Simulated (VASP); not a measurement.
# Find the fault: InP, core levels, initial state

InP, F-43m (no. 216), 2 atoms in the cell. PBE, core levels, initial state; PAW potentials In_d, P (PBE set).

The run ends normally, but its results are wrong: core level below the reference off by up to 4.308 eV.

The input:

INCAR:
```
SYSTEM = InP
GGA = PE
PREC = Accurate
ENCUT = 150
EDIFF = 1E-7
LREAL = .FALSE.
LASPH = .TRUE.
ALGO = Normal
NELM = 120
LWAVE = .FALSE.
LCHARG = .FALSE.
ISMEAR = 0
SIGMA = 0.02
ICORELEVEL = 1
KPAR = 2
```

KPOINTS:
```
Automatic mesh
0
Gamma
  11 11 11
  0 0 0
```

POSCAR:
```
InP
1.0
    0.0000000000      2.9305000000      2.9305000000
    2.9305000000      0.0000000000      2.9305000000
    2.9305000000      2.9305000000      0.0000000000
In P
1 1
Direct
    0.0000000000      0.0000000000      0.0000000000
    0.7500000000      0.7500000000      0.7500000000
```

Commands:
```
cat potpaw_PBE.64/In_d/POTCAR potpaw_PBE.64/P/POTCAR > POTCAR
mpirun -np 2 vasp_std > vasp.out
```

## Answer

Cause: cutoff far too low.

Changes that mend it:
```
- ENCUT = 150
+ ENCUT = 400
```

The working inputs serve as the yardstick here. Their own meshes and cutoffs needn't be converged.

Timing: 3 timed runs behind this (inputs of 2 atoms) took 4.5 s to 4.1 min of wall time each, on 2 MPI ranks of Intel Xeon Platinum 8124M (Skylake/Cascade Lake). For example: PBE relaxation, 4.1 min. The hosts were shared, so the times are rough.
